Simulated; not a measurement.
Method: DFT r2SCAN, scalar-relativistic, plane waves, PAW. Settings: cutoff 500 eV, Γ-centred meshes no coarser than 0.19 Å⁻¹ for metals and 0.3 Å⁻¹ for insulators (2π included), Gaussian smearing.

All energies are static (0 K, no zero-point motion). Larger cells and other orderings weren't all tried, so the list isn't exhaustive. The k mesh leaves about 4 meV/atom of noise in metals. No run is spin-polarised.

5 distinct structures were compared, and 2 of them are shown here.

(1) Order these relaxed structures of Al₂Ru by energy, lowest first, with the energy over the lowest of them.
A.

Space group Fd-3m:1 (No. 227). a = 6.947 Å, b = 6.947 Å, c = 6.947 Å, α = 90.00°, β = 90.00°, γ = 90.00°
```csv
atom,site,symmetry,x,y,z
Al,16d,.-3m,0.1250,0.6250,0.1250
Ru,8a,-43m,0.5000,0.0000,0.5000
```

B.

Space group Fddd:1 (No. 70). a = 4.707 Å, b = 7.979 Å, c = 8.783 Å, α = 90.00°, β = 90.00°, γ = 90.00°
| atom | site | symmetry | x | y | z |
| --- | --- | --- | --- | --- | --- |
| Al | 16f | .2. | 0.7500 | 0.5790 | 0.2500 |
| Ru | 8b | 222 | 0.7500 | 0.2500 | 0.2500 |

Results:

(1) B (0 meV/atom), A (743 meV/atom).

Cost: 9 of the runs behind this (r2SCAN cell relaxation) needed 24 s to 3.3 min of wall time each (median 75 s), on one thread of various Arm Neoverse and Intel Xeon processors (where recorded). Some hosts were shared, and the program was a development build.
